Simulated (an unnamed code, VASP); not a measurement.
## TiTe: VASP beside the unnamed code

```
Ti Te
1.0
     3.68821    0.00000    0.00000
    -1.84410    3.19408    0.00000
     0.00000    0.00000    7.26077
Ti Te
2 2
Direct
  0.00000 0.00000 0.00000
  0.00000 0.00000 0.50000
  0.33333 0.66667 0.25000
  0.66667 0.33333 0.75000
```

Alike in both runs: functional PBE; k mesh 6 × 6 × 4; occupations gaussian, width 0.1 eV; no spin polarisation.

The unnamed code relaxed the structure, and its values are those at the end. VASP's run is a single point on that final structure, the one shown.

|  | VASP | unnamed code |
| --- | --- | --- |
| version | VASP 6.6.1 | unnamed code |
| potentials or method | VASP PAW PBE potentials, release 64 (Ti_sv, Te) | scalar-relativistic, plane waves, PAW |
| plane-wave cutoff (eV) | 520 | 420 |
| valence electrons in the cell | 36 | 56 |

```csv
,VASP,unnamed code,unnamed code less VASP
gap on the k mesh at the Fermi level (eV),none,none,-
pressure (GPa),0.0,0.0,-0.01
```

A gap of «none» marks a metal or a gap that the smearing closes. The two sets of potentials don't hold the same shells in valence. The unnamed code warned: «structure_snapped_to_symmetry».

Spin-orbit coupling is left out, which matters for the levels of Te.

Time and hardware:

- unnamed code: 55 s of wall time on 1 thread of an Arm Neoverse N1, started by `dft run input.yaml --threads 1 --pin off --max-ram 2560MiB --backend cpu --events-out ev --progress --plain --runs-dir out`.

Each run was timed once on a shared host, so it is rough. The unnamed code's time covers its whole relaxation, of 8 steps. The unnamed code was a development build. These times show the scale of the cost.
